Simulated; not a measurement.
**TiC: the effect of functional**

Crystal: TiC.

```
CELL_PARAMETERS angstrom
0.00000 2.16572 2.16572
2.16572 0.00000 2.16572
2.16572 2.16572 0.00000
ATOMIC_POSITIONS crystal
Ti 0.00000 0.00000 0.00000
C 0.50000 0.50000 0.50000
```

The cell is a database's computed one.

Alike in all runs:

| Item | Value |
| --- | --- |
| Program | unnamed code |
| Task | band structure |
| Potentials or basis | all-electron LAPW, scalar-relativistic |
| Basis error allowed | 0.001 eV/atom |
| k mesh | 11 × 11 × 11 |
| Occupations | fermi-dirac, width 0.05 eV |
| Spin | no spin polarisation |

```tsv
functional	cutoff	pressure (GPa)
PBEsol	312 eV (chosen from the basis error)	-6.7
LDA	312 eV (chosen from the basis error)	?
r2SCAN	313 eV (chosen from the basis error)	-0.7
```

What does the run with functional LDA give?

Pressure -12.5 GPa.

Runs at the PBE level aren't shown here.

Cost: 3 timed runs behind this (inputs of 2 atoms) took 8.5 to 14 s of wall time each, on one thread of Arm Neoverse V1 or Arm Neoverse V2. The hosts were shared with other jobs. The program was a development build.
